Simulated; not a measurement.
Runs of the program on CrWN2. It takes space group R3m (No. 160, trigonal). The conventional cell has a = 2.857 Å, b = 2.857 Å, c = 15.989 Å, α = 90.00°, β = 90.00°, γ = 120.00°. W (site symmetry 3m) is surrounded by 6 N at 2.13 to 2.14 Å. Around Cr (site symmetry 3m) lie 6 N at 2.11 Å. N (site symmetry 3m) is surrounded by 3 Cr at 2.11 Å and 3 W at 2.13 Å. N (site symmetry 3m) has 3 Cr at 2.11 Å and 3 W at 2.14 Å as nearest neighbours. The cell comes from a database or a generator and needn't be the stable form of this composition.

```csv
task,level,potentials or basis,spin,k mesh,cutoff (eV),basis error allowed,pressure (GPa),moment (μB),largest force (eV/Å)
band structure,r2SCAN,"all-electron LAPW, scalar-relativistic","collinear, ferromagnetic start",11 × 11 × 11,352,0.002 eV/atom,5.9,(a),0.77
band structure,PBEsol,"all-electron LAPW, relativistic spinors","non-collinear, ferromagnetic start, SOC",8 × 8 × 8,352,0.002 eV/atom,-8.7,1.62,0.29
band structure,PBEsol,"all-electron LAPW, scalar-relativistic","collinear, ferromagnetic start",11 × 11 × 11,352,0.002 eV/atom,-9.1,1.55,0.29
single point,PBEsol,"all-electron LAPW, scalar-relativistic","collinear, ferromagnetic start",11 × 11 × 11,382,0.001 eV/atom,-9.1,1.55,0.29
band structure,PBEsol,"all-electron LAPW, scalar-relativistic","collinear, ferromagnetic start",8 × 8 × 8,352,0.002 eV/atom,-8.7,1.61,(b)
```

Alike in all rows: cell as given; smearing fermi-dirac 0.05 eV.

Problem. Estimate the missing entries.

Solution. (a) 2.77; (b) 0.30.

Caveats: a cell with one magnetic atom can't hold antiferromagnetic order, which such compounds often take; the k mesh is thin for a metal, which can move the energy by tens of meV per atom (some runs); the magnetic state may not be the lowest (some runs).

Not every run made on this cell is shown here.

Wall times with 4 atoms in the input: PBEsol single point, 2.7 min; PBEsol band structure (2 runs), 2.3 to 3.4 min each; r2SCAN band structure, 3 min; PBEsol band structure with spin-orbit coupling, 9.1 min. They ran on 4 threads of various Arm Neoverse and Intel Xeon processors. Launch command: `dft run input.yaml --threads 4 --pin off --max-ram 12288MiB --backend cpu --events-out ev --progress --plain --runs-dir out`. The times give a sense of scale, and aren't a controlled comparison. The hosts were shared, and the program was a development build.
